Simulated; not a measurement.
Migration of Ag in SnO2

All numbers below come from DFT PBE, scalar-relativistic, plane waves, PAW. Run with 420 eV cutoff, 3×3×3 k-mesh, Gaussian smearing of 0.02 eV, no spin polarisation.

In a supercell of 12 host sites with charge +1, interstitial Ag hops to an equivalent place, moving 1.58 Å between the relaxed ends. Climbing-image nudged elastic band at fixed cell with images 0 (start) to 6 (end), the path measured over all atoms, converged to 0.05 eV/Å; the order of the saddle wasn't checked, and the small cell leaves errors of about a tenth of an eV.

Start:

```xyz
13
Lattice="-4.8265 0.0000 3.2382 4.8265 0.0000 3.2382 0.0000 4.8284 -3.2382" Properties=species:S:1:pos:R:3 pbc="T T T"
Sn    2.6410    2.5204    1.5927
Sn   -2.6310    2.3082    1.5928
Sn   -0.0985    0.2163    0.0185
Sn    0.1085   -0.2161    3.2567
O     1.3863    1.6387    0.1261
O     1.7393    1.2460    3.1299
O    -0.7632    1.0380    4.7261
O    -1.1662    0.6757    1.7172
O     1.1758    4.1525    1.7172
O     0.7731    3.7903   -1.7502
O    -1.7287    3.5821    3.1299
O    -1.3764    3.1899    0.1262
Ag    0.0053    2.4139    2.4090
```

Atom 13 jumps to (0.005, 2.414, 0.829) Å.

Question: Give the energy along the band and the structure at its top.

Answer:
```
image path (Å) E − E(0) (eV) Ag x (Å) Ag y (Å) Ag z (Å) force on Ag (eV/Å)
    0      0.00          0.000     0.005     2.414     2.409                0.01
    1      0.35          0.045     0.005     2.414     2.151                0.17
    2      0.69          0.132     0.005     2.414     1.889                0.18
    3      1.04          0.177     0.005     2.414     1.619                0.00
    4      1.39          0.132     0.005     2.414     1.349                0.18
    5      1.74          0.045     0.005     2.414     1.087                0.17
    6      2.08          0.000     0.005     2.414     0.829                0.01
```

Barrier 0.18 eV. Image 3:
```xyz
13
Lattice="-4.8265 0.0000 3.2382 4.8265 0.0000 3.2382 0.0000 4.8284 -3.2382" Properties=species:S:1:pos:R:3 pbc="T T T"
Sn    2.7113    2.5321    1.6191
Sn   -2.7012    2.2963    1.6191
Sn    0.0050    0.0000    0.0000
Sn    0.0050    0.0000    3.2382
O     1.5877    1.3999    0.1321
O     1.5877    1.3999    3.1060
O    -0.6937    1.0906    4.8573
O    -1.1957    0.6471    1.6191
O     1.2056    4.1812    1.6191
O     0.7037    3.7377   -1.6191
O    -1.5777    3.4285    3.1060
O    -1.5777    3.4285    0.1321
Ag    0.0050    2.4141    1.6191
```

Cost: 1 run of about 5.7 core-minutes, on Arm Neoverse V2 (shared hosts).